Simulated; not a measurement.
# Cu3N under changes of volume

One of the cells (13.794 Å³/atom); the others are scaled copies at fixed shape and fractional positions:

```
CELL_PARAMETERS angstrom
3.80700 0.00000 0.00000
0.00000 3.80700 0.00000
0.00000 0.00000 3.80700
ATOMIC_POSITIONS crystal
Cu 0.00000 0.00000 0.50000
Cu 0.00000 0.50000 0.00000
Cu 0.50000 0.00000 0.00000
N 0.00000 0.00000 0.00000
```

| Item | Value |
| --- | --- |
| Program | unnamed code |
| Functional | PBEsol |
| Potentials or basis | all-electron LAPW, scalar-relativistic |
| Cutoff | 410 eV (chosen from the basis error) |
| Basis error allowed | 0.002 eV/atom |
| k mesh | 7 × 7 × 7 |
| Occupations | fermi-dirac, width 0.05 eV |
| Spin | no spin polarisation |

| volume (Å³/atom) | energy over the lowest point (meV/atom) | pressure (GPa) | gap on the mesh (eV) |
| --- | --- | --- | --- |
| 12.966 | ? | ? | ? |
| 13.242 | 0.00 | 0.9 | 0.87 |
| 13.518 | 0.80 | -1.8 | 0.90 |
| 13.794 | 6.05 | -4.2 | 0.93 |
| 14.070 | 15.24 | -6.4 | 0.96 |
| 14.346 | 27.94 | -8.3 | 0.99 |
| 14.622 | 43.75 | -10.0 | 1.02 |

Task: What does the run at 12.966 Å³/atom give?

Result: Energy over the lowest point 4.20 meV/atom; pressure 4.0 GPa; gap on the mesh 0.84 eV.

Worked out: A Birch-Murnaghan fit of order 3 (a polynomial in V^(-2/3)) to the other rows has its minimum at 13.33 Å³/atom with B0 = V·E''(V) = 135 GPa and B' = 4.7. It gives 4.20 meV/atom at 12.966 Å³/atom, against the run's 4.20, and -dE/dV = 4.0 GPa, against 4.0. A straight line through the other rows of the gap, of slope 1.51 eV per unit of ln V, extrapolates to 0.84 eV, against the run's 0.84.

Energies are extrapolated to zero smearing.

Caveats: an odd mesh through Γ misses points on the zone boundary, where band edges often lie.

Cost: 7 timed runs behind this (PBEsol single point; inputs of 4 atoms) took 13 to 14 s of wall time each (median 14 s), on 2 threads of Arm Neoverse V1. Launch command: `dft run input.yaml --threads 2 --pin off --max-ram 6144MiB --backend cpu --events-out ev --progress --plain --runs-dir out`. The hosts were shared with other jobs. The program was a development build.
